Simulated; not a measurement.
# Mo2N (I4_1/amd): a single-point run

Aim: a sound single-point run of Mo2N (I4_1/amd). The structure is shown as the input types it.

Program: an electronic-structure code. Level of theory: DFT PBE, scalar-relativistic, plane waves, PAW. These are calculated values, not measurements.

7 further runs of the same task are left out: 2 for a known fault of the program, 2 that didn't finish, 3 set aside as unsound or not needed. Runs told in other sessions of the task aren't counted.

### Step 1. Starting point

The structure is tetragonal, space group I4_1/amd (No. 141). Conventional cell: a = 4.218 Å, b = 4.218 Å, c = 7.933 Å, α = 90.00°, β = 90.00°, γ = 90.00°. Mo (site symmetry 2mm) is surrounded by 3 N at 2.08 to 2.11 Å. N (site symmetry -4m2) has 6 Mo at 2.08 to 2.11 Å in its first shell of neighbours.

Coordinates:

```
Mo N
1.0
    -2.10879    2.10879    3.96671
     2.10879   -2.10879    3.96671
     2.10879    2.10879   -3.96671
Mo N
4 2
Direct
  0.26180 0.26180 0.00000
  0.01180 0.51180 0.50000
  0.48820 0.98820 0.50000
  0.73820 0.73820 0.00000
  0.00000 0.00000 0.00000
  0.75000 0.25000 0.50000
```

### Step 2. Input and run

input.yaml

```yaml
crystal:
  lattice:
    - [-2.108794074865, 2.108794074865, 3.966708030974]
    - [2.108794074865, -2.108794074865, 3.966708030974]
    - [2.108794074865, 2.108794074865, -3.966708030974]
  atoms:
    - { symbol: Mo, position: [0.2618027419188, 0.2618027419188, 9.83384988345e-35], spin: 3.0 }
    - { symbol: Mo, position: [0.01180274191883, 0.5118027419188, 0.5], spin: 3.0 }
    - { symbol: Mo, position: [0.4881972580812, 0.9881972580812, 0.5], spin: 3.0 }
    - { symbol: Mo, position: [0.7381972580812, 0.7381972580812, -8.22174334518e-35], spin: 3.0 }
    - { symbol: "N", position: [7.228014483237e-20, 7.228014483237e-20, -1.916615551055e-35] }
    - { symbol: "N", position: [0.75, 0.25, 0.5] }
basis:
  ecutwfc: 420
  ecutrho_ratio: 4
kpoints:
  mp_grid: { grid: [8, 8, 8] }
hamiltonian:
  xc: pbe
scf:
  max_iter: 100
output:
  forces: true
  stress: true
magnetization:
  spin_polarized: true
```

The run is started by

```
$ dft run input.yaml --threads 4 --pin off --max-ram 8192MiB --backend cpu --events-out ev --progress --plain --runs-dir out
```

What it wrote:

```text
Error: YAML parse error: `scf.occupations.method` is required: fixed only where the cell keeps a band gap throughout the run, explicit beside scf.occupations.values (under evaluate: without them), else a smearing such as fermi_dirac (scf.occupations.width is optional; its entry in the input reference gives the default)
```

It took 0.02 s on 4 threads of Arm Neoverse V1, shared host; peak memory 0.022 GiB.

### Step 3. Diagnosis

Nothing was computed: the input was turned down at the start. It says: «`scf.occupations.method` is required: fixed only where the cell keeps a band gap throughout the run, explicit beside scf.occupations.values (under evaluate: without them) ...»

The input leaves out something that has no default.

Remedy: type what the message asks for.

### Step 4. Results

| quantity | value |
| --- | --- |
| ending | refused |
| cause | required setting missing |

What this shows: The run has to be repeated with the fault mended.
